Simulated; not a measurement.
# Bi2Te2Se (R-3m): notebook

Aim: see how the results for Bi2Te2Se move with the level of theory and the settings. Levels: PBE, PBE+D3(BJ), PBE+D3(BJ)-ATM, PBE+D4. Tasks: relaxation of cell and atoms.

Program: an electronic-structure code. These are calculated values, not measurements. Logs are shortened: lines on timing, memory, paths and dates and some standing lists are left out, and cuts for length are marked.

## Step 1: Starting point

It takes space group R-3m (No. 166, trigonal). Conventional cell: a = 4.322 Å, b = 4.322 Å, c = 31.757 Å, α = 90.00°, β = 90.00°, γ = 120.00°. Bi (site symmetry 3m) is surrounded by 3 Te at 3.05 Å and 3 Se at 3.11 Å. Te (site symmetry 3m) has 3 Bi at 3.05 Å as nearest neighbours. Around Se (site symmetry -3m) lie 6 Bi at 3.11 Å.

The cell is a database's computed one.

## Step 2: Relaxation of cell and atoms, PBE

input.yaml

```yaml
crystal:
  lattice:
    - [2.1609687617, 1.2476358963, 10.5855712543]
    - [-2.1609687617, 1.2476358963, 10.5855712543]
    - [0.0, -2.4952717926, 10.5855712543]
  atoms:
    - { symbol: Bi, position: [0.39172124, 0.39172124, 0.39172124] }
    - { symbol: Bi, position: [0.60827876, 0.60827876, 0.60827876] }
    - { symbol: Te, position: [0.78040487, 0.78040487, 0.78040487] }
    - { symbol: Te, position: [0.21959513, 0.21959513, 0.21959513] }
    - { symbol: Se, position: [0.0, 0.0, 0.0] }
hamiltonian:
  xc: pbe
  pseudopotentials: { kind: paw }
kpoints:
  mp_grid: { grid: [7, 7, 7] }
scf:
  occupations: { method: fermi_dirac, width: 0.05 }
output:
  forces: true
  stress: true
  eigenvalues: true
relax:
  f_tol: 0.01
  max_steps: 40
  cell: { stress_tol: 0.05 }
```

Potentials or basis: built-in PAW.

On the command line:

```console
dft run input.yaml --threads 2 --pin off --max-ram 5632MiB --backend cpu --events-out ev --progress --plain --runs-dir out
```

What it wrote:

```text
Warning: RAYON_NUM_THREADS=2 ignored (pool sized by the plan → 2); use --threads N
basis.fft_grid_basis auto: the FFT boxes are laid along the combinations [[1, 0, -1], [0, 1, -1], [0, 0, 1]] of the cell's own vectors, 4.322, 4.322 and 10.876 Å long. The dense box has 30×30×75 points. Along the cell's own vectors, as sized, it would have 75×75×75, 6.25 times as many. Of the 12 symmetry operations that the crystal satisfies within crystal.symmetry.tolerance (time reversal apart; of a slab, those that keep its plane) the dense box along the cell's own vectors carries 12, and the one as laid loses 8 of those. basis.fft_grid_basis: typed keeps the cell's own vectors: state it where this run's energies or levels are differenced outside the engine with another run's, or held beside a run that keeps those vectors.
Engine: dft, aarch64-unknown-linux-gnu
Pseudopotentials: kind: paw
Pseudopotential: Bi, paw, valence charge 15, recommended cutoff 420 eV (normal), Bi.paw
Pseudopotential: Te, paw, valence charge 16, recommended cutoff 420 eV (normal), Te.paw
Pseudopotential: Se, paw, valence charge 16, recommended cutoff 420 eV (normal), Se.paw
Functional definition: PBE
  parameter kappa = 0.804
  parameter beta = 0.06672455060314922
  exchange = pbe_x(kappa = kappa, mu = beta*pi^2/3)
  correlation = pbe_c(beta = beta)
Crystal: 5 atoms, lattice volume = 171.239 Å³
Basis set: ecut = 420 eV, 3335 PW (Γ), FFT grids on a1−a3, a2−a3, a3, exchange–correlation on 60×60×150 points (8 copies of the dense FFT grid, shifted against one another)
Bands: 47, of which v1, the nominal top of the filled ones, is band 39 counted from 1 (38 counted from 0)
Symmetry: 12 space group operations
Space group: R-3m (ITA 166), of the structure as read, at distance tolerance 5.6e-5 Å
k-points: 44 of 343
Non-local potential: Bi, projectors of the file, l = 0: 2, l = 1: 2, l = 2: 2, l = 3: 2
Non-local potential: Te, projectors of the file, l = 0: 2, l = 1: 2, l = 2: 2, l = 3: 2
Non-local potential: Se, projectors of the file, l = 0: 2, l = 1: 2, l = 2: 3, l = 3: 1
PAW form: soft (Blöchl's): semilocal exchange-correlation on the pseudo side does not see the compensation charge
PAW one-centre angular grid: Bi, 590 points (default); XC on 64 Gauss nodes
PAW one-centre angular grid: Te, 590 points (default); XC on 64 Gauss nodes
PAW one-centre angular grid: Se, 590 points (default); XC on 64 Gauss nodes
Initial density: superposition of atomic densities (neutral atoms: chi_scale 0, normalization atom), corrected by the library's trained network
Initial wavefunctions: pseudopotential atomic-orbital guess
Functional: x = pbe(κ = 0.804, μ = 0.2195149727645171), c = pbe(β = 0.06672455060314922)
SCF iter   1: F=—  HF=-44223.617616 eV  |F-HF|=—  |Δ(HF+E_count)|=         —  Δρ=1.07e-3  dr2=2.85e-3  ethr=1.77e-3  ⟨swp⟩=8.7  Hψ=8815  notcnv=0  defer=5
preconditioner: auto → Resta (q_TF=auto, 2.393 Å⁻¹)  ε∞=4.0  [insulator: Δε(μ)=0.467 eV  Ē_g=8.626 eV  σ=0.050 eV  W_gap=0.98  n_scr=44 (ndim 8)  ℏωp=15.0 eV  f_vac=0.050  D(μ)=0.00/eV (n_scr^D=0)  ε∞_Penn≈4.0]
SCF iter   2: F=—  HF=-44223.615112 eV  |F-HF|=—  |Δ(HF+E_count)|=   2.50e-3  Δρ=5.52e-4  dr2=4.25e-4  ethr=3.66e-6  ⟨swp⟩=3.0  Hψ=4340  notcnv=0  defer=23
SCF iter   3: F=—  HF=-44223.615382 eV  |F-HF|=—  |Δ(HF+E_count)|=   2.70e-4  Δρ=3.00e-4  dr2=1.61e-4  ethr=5.45e-7  ⟨swp⟩=2.2  Hψ=3224  notcnv=0  defer=23
SCF iter   4: F=—  HF=-44223.615567 eV  |F-HF|=—  |Δ(HF+E_count)|=   1.85e-4  Δρ=1.03e-4  dr2=7.49e-5  ethr=2.06e-7  ⟨swp⟩=3.0  Hψ=3676  notcnv=0  defer=23
SCF iter   5: F=—  HF=-44223.615430 eV  |F-HF|=—  |Δ(HF+E_count)|=   1.37e-4  Δρ=4.21e-5  dr2=9.06e-6  ethr=9.60e-8  ⟨swp⟩=2.2  Hψ=2929  notcnv=0  defer=23
SCF iter   6: F=—  HF=-44223.615434 eV  |F-HF|=—  |Δ(HF+E_count)|=   3.91e-6  Δρ=1.59e-5  dr2=5.53e-7  ethr=1.16e-8  ⟨swp⟩=2.0  Hψ=2409  notcnv=0  defer=23
[... 41 lines left out ...]
Initial wavefunctions: pseudopotential atomic-orbital guess (no wavefunctions were taken with the density)
iter 1 solved again at ethr=3.43e-7 eV; its pass at ethr=3.10e-3 eV (dr2=2.67e-4 eV) is discarded
SCF iter   1: F=—  HF=-44223.621549 eV  |F-HF|=—  |Δ(HF+E_count)|=         —  Δρ=2.28e-4  dr2=2.22e-6  ethr=3.43e-7  ⟨swp⟩=3.8  Hψ=14279  notcnv=0
preconditioner: auto → Resta (q_TF=auto, 2.387 Å⁻¹)  ε∞=4.0  [insulator: Δε(μ)=0.456 eV  Ē_g=8.553 eV  σ=0.050 eV  W_gap=0.98  n_scr=44 (ndim 8)  ℏωp=14.9 eV  f_vac=0.054  D(μ)=0.00/eV (n_scr^D=0)  ε∞_Penn≈4.0]
SCF iter   2: F=—  HF=-44223.623426 eV  |F-HF|=—  |Δ(HF+E_count)|=   1.88e-3  Δρ=1.15e-4  dr2=5.66e-7  ethr=2.84e-9  ⟨swp⟩=2.3  Hψ=3754  notcnv=0
SCF iter   3: F=—  HF=-44223.624014 eV  |F-HF|=—  |Δ(HF+E_count)|=   5.88e-4  Δρ=1.44e-5  dr2=4.07e-7  ethr=7.26e-10  ⟨swp⟩=2.0  Hψ=2631  notcnv=0
SCF iter   4: F=—  HF=-44223.624021 eV  |F-HF|=—  |Δ(HF+E_count)|=   7.24e-6  Δρ=4.24e-6  dr2=8.00e-9  ethr=5.22e-10  ⟨swp⟩=1.3  Hψ=2164  notcnv=0
SCF iter   5: F=—  HF=-44223.624022 eV  |F-HF|=—  |Δ(HF+E_count)|=   7.51e-7  Δρ=5.09e-7  dr2=7.57e-10  ethr=1.03e-11  ⟨swp⟩=2.0  Hψ=3784  notcnv=0
SCF iter   6: F=—  HF=-44223.624022 eV  |F-HF|=—  |Δ(HF+E_count)|=   1.44e-9  Δρ=2.54e-7  dr2=2.70e-10  ethr=1.00e-12  ⟨swp⟩=2.0  Hψ=3784  notcnv=0
SCF iter   7: F=—  HF=-44223.624022 eV  |F-HF|=—  |Δ(HF+E_count)|=  1.89e-10  Δρ=9.77e-8  dr2=5.15e-11  ethr=1.00e-12  ⟨swp⟩=2.0  Hψ=2337  notcnv=0
SCF iter   8: F=-44223.624022 eV  HF=-44223.624022 eV  |F-HF|=3.64e-11  |Δ(HF+E_count)|=  4.37e-11  Δρ=3.19e-8  dr2=3.00e-12  ethr=1.00e-12  ⟨swp⟩=5.7  Hψ=6982  notcnv=0
SCF 5 converged in 8 iterations: F = -44223.624022 eV  dr2 = 3.00e-12
relax step   5: F+E_penalty+E_count = -44223.62402188 eV  Δ(F+E_penalty+E_count) = -3.885e-4 eV  max|allowed force component| = 3.149e-3 eV/Å  Δτ_max = 0.0000 Å  P = +0.017 GPa  Ω = 173.834 Å³  stress off target by 2.12e-2 GPa  SCF on the basis re-selected at this cell (its energy is not comparable with the rows above)  (8 SCF iters)
basis re-selected at this cell: Δ(F+E_penalty+E_count) = -3.885e-4 eV, ΔP = -0.001 GPa vs the last step (what re-selecting the basis moved, of the pressure what is left beyond the Pulay correction that the steps carried, after the strain that the cell walked since its last selection, with what the two solves' SCF thresholds leave and, on support functions, any second-order correction that the steps lacked; it is no measure of the basis error at this ecutwfc). This SCF's stress stands 2.12e-2 GPa from its target on what of the cell is left free (relax.cell.stress_tol is 5.00e-2 GPa) and its largest allowed force component is 3.15e-3 eV/Å (relax.f_tol is 1.00e-2 eV/Å): within both
SCF converged after 8 iterations
Free energy (F): -44223.624022 eV
Harris-Foulkes:  -44223.624022 eV  (|F-HF|=3.64e-11)
Internal energy: -44223.623950 eV  (E = F + TS)
E sigma→0 (E₀):  -44223.623986 eV
Entropy (-TS):   -0.000072 eV (-0.014 meV/atom)
Fermi energy:    8.006469 eV
--- Per-component energies (eV) ---
  E_band       = -1189.817397
  E_kinetic    = 1079.446818
  E_local      = -9058.359965  (includes V_loc(G=0)·N_el)
  E_nonlocal   = -93.471275
  E_hartree    = 4294.768227
  E_xc         = -655.240402
  E_vxc        = -594.258019  (∫ρ·V_xc dr)
  E_paw        = -32561.404167  (= ΣΔE_a)
  E_vpaw       = -1112.709673  (= ΣTr[D̂ρ^β])
  E_aug_tail   = -0.001805  (compensation charges beyond the density's cutoff)
  E_ewald      = -7229.361382
  E_smearing   = -0.000072  (= −TS)
  E_closure    = -0.000000  (closes the sum)
  Σ components = -44223.624022   (vs F -44223.624022, Δ=0.00e0)
--- Forces (eV/Å), atoms counted from 1 ---
  atom   1  Bi    -0.00000000    -0.00000000    -0.00314868
  atom   2  Bi     0.00000000     0.00000000     0.00314868
  atom   3  Te    -0.00000000    -0.00000000     0.00202715
  atom   4  Te     0.00000000     0.00000000    -0.00202715
  atom   5  Se    -0.00000000     0.00000000     0.00000000
  max |Σ_I F_I| component: 4.34e-19 eV/Å
--- Stress (GPa, compression-positive) ---
        0.021240       0.000000      -0.000000
        0.000000       0.021240       0.000000
       -0.000000       0.000000       0.008172
  P = ⅓ Tr σ = 0.0169 GPa (0.169 kbar)
--- Band table (eV; the first three rows and the last of 44) ---
  k-point 0: bands = ["-39.2176", "-39.2146", "-39.2146", "-39.2010", "-39.2010", "-28.4323", "-28.4323", "-28.4320", "-28.4320", "-28.4263", "-28.4263", "-28.4258", "-28.4258", "-28.4232", "-28.4230", "-15.0860", "-15.0860", "-15.0842", "-15.0842", "-15.0773", "-15.0757", "-15.0733", "-15.0733", "-15.0699", "-15.0699", "-5.6217", "-4.4710", "-3.6616", "-0.8684", "-0.4725", "5.9786", "6.0930", "6.0930", "6.1118", "6.7633", "6.7633", "7.1586", "7.1586", "7.7613", "8.2174", "9.1452", "9.1452", "9.9524", "10.2949", "10.2949", "13.6658", "14.2577"]
  k-point 1: bands = ["-39.2176", "-39.2146", "-39.2146", "-39.2010", "-39.2010", "-28.4323", "-28.4321", "-28.4320", "-28.4318", "-28.4263", "-28.4263", "-28.4259", "-28.4258", "-28.4230", "-28.4229", "-15.0873", "-15.0851", "-15.0832", "-15.0815", "-15.0762", "-15.0755", "-15.0739", "-15.0735", "-15.0712", "-15.0698", "-5.4673", "-4.3101", "-3.5689", "-0.9726", "-0.6656", "5.0871", "5.3571", "5.7125", "5.8489", "6.6157", "6.8038", "7.0293", "7.0531", "7.2543", "9.1029", "9.5960", "9.6592", "10.0353", "10.4061", "10.7025", "13.0842", "13.6785"]
  k-point 2: bands = ["-39.2175", "-39.2146", "-39.2146", "-39.2010", "-39.2010", "-28.4323", "-28.4320", "-28.4316", "-28.4313", "-28.4265", "-28.4263", "-28.4261", "-28.4257", "-28.4227", "-28.4226", "-15.0915", "-15.0881", "-15.0793", "-15.0783", "-15.0763", "-15.0754", "-15.0734", "-15.0710", "-15.0695", "-15.0691", "-5.0410", "-3.8667", "-3.3464", "-1.4326", "-1.1112", "3.9145", "4.8044", "4.9938", "5.1727", "6.0439", "6.0747", "6.8622", "7.0272", "7.3309", "8.9390", "9.8483", "10.0674", "10.6194", "10.9829", "11.8014", "12.2328", "14.0333"]
  k-point 43: bands = ["-39.2176", "-39.2146", "-39.2146", "-39.2010", "-39.2010", "-28.4323", "-28.4321", "-28.4320", "-28.4318", "-28.4263", "-28.4263", "-28.4259", "-28.4258", "-28.4230", "-28.4229", "-15.0873", "-15.0851", "-15.0832", "-15.0815", "-15.0762", "-15.0755", "-15.0739", "-15.0735", "-15.0712", "-15.0698", "-5.4550", "-4.3937", "-3.4440", "-1.2399", "-0.4446", "5.0247", "5.6185", "5.7303", "5.8604", "6.2097", "6.5002", "7.1670", "7.1989", "7.6082", "8.8281", "9.4475", "9.6298", "10.2345", "10.5266", "10.7379", "13.1594", "13.8411"]
--- Relaxed structure (4 steps of the walk, 4 accepted, 1 SCFs on fresh bases) ---
  F+E_penalty+E_count = -44223.62402188 eV   max|allowed force component| = 3.149e-3 eV/Å   (the final SCF, on the basis selected at the relaxed cell)
  cell:  # Å, volume = 173.8338 Å³
    - [2.1751102169232985, 1.2558004692577716, 10.606719911403705]
    - [-2.1751102169232985, 1.2558004692577716, 10.606719911403705]
    - [-9.842977094032355e-34, -2.511600938515543, 10.606719911403705]
  atoms:
    - { symbol: Bi, position: [0.39193202119472625, 0.39193202119472625, 0.39193202119472625] }
    - { symbol: Bi, position: [0.6080679788052735, 0.6080679788052735, 0.6080679788052735] }
    - { symbol: Te, position: [0.7807671931940343, 0.7807671931940343, 0.7807671931940343] }
    - { symbol: Te, position: [0.2192328068059654, 0.2192328068059654, 0.2192328068059654] }
    - { symbol: Se, position: [-8.740065430842698e-20, -8.740065430842694e-20, -8.740065430842728e-20] }
```

Wall time 47 s (2 threads of Arm Neoverse V2, shared host); peak memory 0.63 GiB.

What came out:

- Free energy: -44223.6240 eV
- Relaxed volume: 34.77 Å³/atom
- Relaxed cell: a = 10.900 Å, b = 10.900 Å, c = 10.900 Å, α = 23.02°, β = 23.02°, γ = 23.02°
- Space group after relaxing (to 0.05 Å): R-3m (No. 166)
- Energy gained by relaxing: 1.7 meV/atom
- Ionic steps: 5
- Pressure after relaxing: 0.0 GPa
- Largest force after relaxing: 0.003 eV/Å
- Band gap on the k mesh: 0.46 eV, direct

Forces in eV/Å, atoms in the order of the input:
```
Bi   0.000  0.000 -0.003
Bi   0.000  0.000  0.003
Te   0.000  0.000  0.002
Te   0.000  0.000 -0.002
Se   0.000  0.000  0.000
```

Step by step:
```
step  energy change (eV)  largest force (eV/Å)  volume (Å³)
   1              0.0000                0.1394       171.24
   2             -0.0029                0.1249       174.75
   3             -0.0077                0.0123       174.66
   4             -0.0082                0.0032       173.83
   5             -0.0086                0.0031       173.83
```

Final structure:
```xyz
5
Lattice="2.1751 1.2558 10.6067 -2.1751 1.2558 10.6067 0.0000 -2.5116 10.6067" Properties=species:S:1:pos:R:3 pbc="T T T"
Bi    0.0000    0.0000   12.4713
Bi    0.0000    0.0000   19.3488
Te    0.0000    0.0000   24.8441
Te    0.0000    0.0000    6.9760
Se    0.0000    0.0000    0.0000
```

Caveat: odd divisions of the mesh miss points on the zone boundary, where band edges often lie, so the gap on the mesh can be too wide; the plane-wave basis is chosen anew once the cell has moved, so the energies of steps on either side of that aren't comparable; spin-orbit coupling is left out, which as a rule narrows the gap of such compounds by several tenths of an eV.

## Step 3: Relaxation of cell and atoms, PBE+D3(BJ)

input.yaml: that of step 2 with these lines changed.

```diff
@@ -14,2 +14,3 @@
   pseudopotentials: { kind: paw }
+  dispersion: d3bj
 kpoints:
@@ -22,2 +23,6 @@
   eigenvalues: true
+  write_density: true
+  write_potential: true
+  elf: true
+  volumetric_format: npy
 relax:
```

Potentials or basis: built-in PAW.

On the command line:

```console
dft run input.yaml --threads 2 --pin off --max-ram 5632MiB --backend cpu --events-out ev --progress --plain --runs-dir out
```

What it wrote:

```text
Warning: RAYON_NUM_THREADS=2 ignored (pool sized by the plan → 2); use --threads N
basis.fft_grid_basis auto: the FFT boxes are laid along the combinations [[1, -1, 0], [0, 1, 0], [0, -1, 1]] of the cell's own vectors, 4.322, 10.876 and 4.322 Å long. The dense box has 30×75×30 points. Along the cell's own vectors, as sized, it would have 75×75×75, 6.25 times as many. Of the 12 symmetry operations that the crystal satisfies within crystal.symmetry.tolerance (time reversal apart; of a slab, those that keep its plane) the dense box along the cell's own vectors carries 12, and the one as laid loses 8 of those. basis.fft_grid_basis: typed keeps the cell's own vectors: state it where this run's energies or levels are differenced outside the engine with another run's, or held beside a run that keeps those vectors. Those combinations have planes normal to reciprocal vector 3, as the cell's own vectors have. Each planar average written beside output.write_density, output.write_potential has a row for each plane of the box: 30. The volumetric files lie along those combinations, not along the cell's own vectors: a cube or XSF file states them, and fields.json those of NumPy files.
Engine: dft, aarch64-unknown-linux-gnu
Pseudopotentials: kind: paw
Pseudopotential: Bi, paw, valence charge 15, recommended cutoff 420 eV (normal), Bi.paw
Pseudopotential: Te, paw, valence charge 16, recommended cutoff 420 eV (normal), Te.paw
Pseudopotential: Se, paw, valence charge 16, recommended cutoff 420 eV (normal), Se.paw
Functional definition: PBE
[... 152 lines left out ...]
--- Relaxed structure (6 steps of the walk, 6 accepted, 1 SCFs on fresh bases) ---
  F+E_penalty+E_count = -44225.72522363 eV   max|allowed force component| = 9.524e-4 eV/Å   (the final SCF, on the basis selected at the relaxed cell)
  cell:  # Å, volume = 158.6892 Å³
    - [2.1490533138190666, 1.2407565092362953, 9.918873396344692]
    - [-2.1490533138190666, 1.2407565092362953, 9.918873396344692]
    - [2.3330440540309774e-33, -2.4815130184725906, 9.918873396344692]
  atoms:
    - { symbol: Bi, position: [0.39491631845916386, 0.39491631845916386, 0.39491631845916386] }
    - { symbol: Bi, position: [0.6050836815408362, 0.6050836815408362, 0.6050836815408362] }
    - { symbol: Te, position: [0.7878403804989829, 0.7878403804989829, 0.7878403804989829] }
    - { symbol: Te, position: [0.21215961950101692, 0.21215961950101692, 0.21215961950101692] }
    - { symbol: Se, position: [-2.1785437282079583e-34, -1.7552073339992096e-34, 3.396651499660307e-34] }
```

It took 79 s on 2 threads of Arm Neoverse V2, shared host; peak memory 0.64 GiB.

What came out:

- Free energy: -44225.7252 eV
- Relaxed volume: 31.74 Å³/atom
- Relaxed cell: a = 10.225 Å, b = 10.225 Å, c = 10.225 Å, α = 24.27°, β = 24.27°, γ = 24.27°
- Space group after relaxing (to 0.05 Å): R-3m (No. 166)
- Energy gained by relaxing: 17.3 meV/atom
- Ionic steps: 7
- Pressure after relaxing: 0.0 GPa
- Band gap on the k mesh: 0.07 eV, direct

Step by step:
| step | energy change (eV) | largest force (eV/Å) | volume (Å³) |
| --- | --- | --- | --- |
| 1 | 0.0000 | 0.1291 | 171.24 |
| 2 | -0.0635 | 0.1420 | 159.45 |
| 3 | -0.0826 | 0.0157 | 157.83 |
| 4 | -0.0880 | 0.0401 | 158.99 |
| 5 | -0.0884 | 0.0090 | 158.38 |
| 6 | -0.0885 | 0.0008 | 158.69 |
| 7 | -0.0866 | 0.0010 | 158.69 |

Final structure:
```yaml
crystal:
  lattice:
    - [2.14905, 1.24076, 9.91887]
    - [-2.14905, 1.24076, 9.91887]
    - [0.00000, -2.48151, 9.91887]
  atoms:
    - { symbol: Bi, position: [0.39492, 0.39492, 0.39492] }
    - { symbol: Bi, position: [0.60508, 0.60508, 0.60508] }
    - { symbol: Te, position: [0.78784, 0.78784, 0.78784] }
    - { symbol: Te, position: [0.21216, 0.21216, 0.21216] }
    - { symbol: Se, position: [0.00000, 0.00000, 0.00000] }
```

Caveat: odd divisions of the mesh miss points on the zone boundary, where band edges often lie, so the gap on the mesh can be too wide; the plane-wave basis is chosen anew once the cell has moved, so the energies of steps on either side of that aren't comparable; spin-orbit coupling is left out, which as a rule narrows the gap of such compounds by several tenths of an eV.

(Part 1 of 2 ends here.)
